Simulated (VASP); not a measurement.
This VASP 6.6.1 run on LuMnIn needs a look.

The input INCAR:

```
SYSTEM = LuMnIn
PREC = Accurate
ENCUT = 520
EDIFF = 1E-7
ISMEAR = 1
SIGMA = 0.1
LREAL = .False.
LASPH = .True.
NELM = 77
ALGO = Normal
ISIF = 2
LWAVE = .False.
LCHARG = .False.
ISPIN = 2
MAGMOM = 0 0 0
LORBIT = 11
LMAXMIX = 4
LDAU = .True.
LDAUTYPE = 2
LDAUL = -1 -1 2
LDAUU = 0 0 3.5
LDAUJ = 0 0 0
LDAUPRINT = 1
GGA = PS
IVDW = 12
IBRION = 2
NSW = 30
EDIFFG = -0.01
IMIX = 1
AMIX = 1.5
BMIX = 1E-4
```

Contents of KPOINTS:

```
Automatic mesh
0
Gamma
  7 7 8
  0 0 0
```

Contents of POSCAR:

```
LuMnIn
1.0
    4.7365597518      0.0000000000      0.0000000000
   -2.3682798759      4.1019810716      0.0000000000
    0.0000000000      0.0000000000      3.4007410000
Lu In Mn
1 1 1
Selective dynamics
Direct
   -0.0062850000      0.0047740000      0.0068930000  F F F
    0.6584680000      0.3400000000      0.5052480000  T T T
    0.3247200000      0.6608570000      0.5065840000  T T T
```

Potentials or basis: VASP PAW PBE potentials, release 64 (Lu, In_d, Mn_pv).

Launch:

```sh
$ cat potpaw_PBE.64/Lu/POTCAR potpaw_PBE.64/In_d/POTCAR potpaw_PBE.64/Mn_pv/POTCAR > POTCAR
$ mpirun -np 1 vasp_std > vasp.out
```

OUTCAR:

```text
SYSTEM = LuMnIn
   PREC = Accurate
   ENCUT = 520
   EDIFF = 1E-7
   ISMEAR = 1
   LREAL = .False.
   LASPH = .True.
   NELM = 77
   ISIF = 2
   ISPIN = 2
   LORBIT = 11
   GGA = PS
   IVDW = 12
   IBRION = 2
   NSW = 30
   EDIFFG = -0.01
   IMIX = 1
   AMIX = 1.5
 IVDW          = 12

 ion  position               nearest neighbor table
[... 277 lines left out ...]
  energy-cutoff  :      520.00
  volume of cell :       66.07
      direct lattice vectors                 reciprocal lattice vectors
     4.736559752  0.000000000  0.000000000     0.211123696  0.121892323  0.000000000
    -2.368279876  4.101981072  0.000000000     0.000000000  0.243784645  0.000000000
     0.000000000  0.000000000  3.400741000     0.000000000  0.000000000  0.294053561

 POSITION                                       TOTAL-FORCE (eV/Angst)
 -----------------------------------------------------------------------------------
      4.69548      0.01958      0.02344        -0.510668      2.844080      0.281688
      2.31366      1.39467      1.71822        -0.656360      0.687501     -0.142839
     -0.02704      2.71082      1.72276         1.167028     -3.531581     -0.138849
 -----------------------------------------------------------------------------------
    total drift:                                2.390515     -4.482960     -0.101477

  FREE ENERGIE OF THE ION-ELECTRON SYSTEM (eV)
  ---------------------------------------------------
  free  energy   TOTEN  =       -15.8782622284 eV

  energy  without entropy=      -15.8777658392  energy(sigma->0) =      -15.87809677

 total charge

# of ion       s       p       d       f       tot
--------------------------------------------------
    1        2.280   6.121   1.206  13.974  23.582
    2        0.944   0.972   9.877   0.000  11.793
    3        0.308   6.253   3.267   0.000   9.829
--------------------------------------------------
tot          3.533  13.346  14.350  13.974  45.203

 magnetization (x)

# of ion       s       p       d       f       tot
--------------------------------------------------
    1       -0.000   0.000  -0.000   0.000  -0.000
    2        0.000   0.000   0.000   0.000   0.000
    3        0.000   0.000  -0.000   0.000   0.000
--------------------------------------------------
tot         -0.000   0.000  -0.000   0.000  -0.000
```

On the terminal:

```text
POSCAR found type information on POSCAR LuInMn
 POSCAR found :  3 types and       3 ions
 scaLAPACK will be used
[... 33 lines left out ...]

 soft stop encountered!  aborting job ...
 deleting file STOPCAR
```

**Question.** What happened, and what is wrong with the input?

**Answer.** The calculation hadn't finished when its time ran out. The input holds a flaw that was put in on purpose: mixing far too strong (IMIX = 1; AMIX = 1.5; BMIX = 0.0001).

Time and hardware: the PBEsol+D3(BJ)+U relaxation behind this (3 atoms in its input) was stopped at its time limit after 5.4 min of wall time on one MPI rank of Intel Xeon Platinum 8488C (Sapphire Rapids). The host was shared, so the time is rough.
